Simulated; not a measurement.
A run of the program is set up as follows.

The input input.yaml:

```yaml
crystal:
  lattice:
    - [3.196, 0.0, 0.0]
    - [0.0, 3.196, 0.0]
    - [0.0, 0.0, 3.196]
  atoms:
    - { symbol: In, position: [0.5, 0.5, 0.5] }
    - { symbol: Rh, position: [0.0, 0.0, 0.0] }
hamiltonian:
  xc: revpbe
  pseudopotentials: { kind: paw }
kpoints:
  mp_grid: { grid: [8, 8, 8] }
scf:
  occupations: { method: fermi_dirac, width: 0.05 }
output:
  forces: true
  stress: true
  eigenvalues: true
relax:
  f_tol: 0.01
  max_steps: 40
  cell: { stress_tol: 0.05 }
```

Potentials or basis: built-in PAW.

The run is started by

```bash
$ dft run input.yaml --threads 2 --pin off --max-ram 5632MiB --backend cpu --events-out ev --progress --plain --runs-dir out
```

(1) Estimate the relaxed volume.

(2) What does it give for the relaxed cell?

Results:

(1) 17.26 Å³/atom.

(2) a = 3.256 Å, b = 3.256 Å, c = 3.256 Å, α = 90.00°, β = 90.00°, γ = 90.00°.

Caveat: the PAW data sets come from PBE, with cores solved anew for the run's functional, which leaves a small shift of forces and pressure.

Timing: the revPBE cell relaxation behind this (2 atoms in its input) took 12 s on 2 threads of Intel Xeon at 2.5 GHz (Skylake/Cascade Lake), with a peak memory of 0.35 GiB. The host was shared with other jobs. The program was a development build.
